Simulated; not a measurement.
Crystal: FeO (Wuestite).

```xyz
2
Lattice="0.0000 2.1554 2.1554 2.1554 0.0000 2.1554 2.1554 2.1554 0.0000" Properties=species:S:1:pos:R:3 pbc="T T T"
Fe    0.0000    0.0000    0.0000
O     2.1554    2.1554    2.1554
```

Base run:

| Property | Result |
| --- | --- |
| Program | unnamed code |
| Functional | PBEsol |
| Potentials or basis | built-in PAW |
| Cutoff | 420 eV (not typed: the program's choice for these potentials) |
| k mesh | 9 × 9 × 9 |
| Occupations | fermi-dirac, width 0.05 eV |
| Spin | collinear spin, ferromagnetic start |
| Starting moments | [0.8, 0.0] μB |
| Fixed moment | 0.8 μB |

Its results: pressure -31.6 GPa; site moments Fe +0.75; O +0.01 μB.

Q: The run is repeated on the same cell with these changes: fixed moment from 0.8 μB to 4.5 μB; moments at the start from [0.8, 0.0] to [4.5, 0.0]. What comes out?

A: Pressure 3.1 GPa; site moments Fe +3.64; O +0.48 μB.

Caveats: the total moment is fixed, so each spin has its own Fermi level; a cell with one magnetic atom can't hold antiferromagnetic order, which such compounds often take; the PAW data sets come from PBE, with cores solved anew for the run's functional, which leaves a small shift of forces and pressure; the thresholds are loose for stress; the pressure on the cell as given is tens of GPa (some runs).

Run times: of two timed runs behind this (PBEsol single point; inputs of 2 atoms), the shorter took 1.3 s of wall time and the longer 1.4 s, on 2 threads of Arm Neoverse V1. Launch command: `dft run input.yaml --threads 2 --pin off --max-ram 5632MiB --backend cpu --events-out ev --progress --plain --runs-dir out`. The hosts were shared with other jobs. The program was a development build.
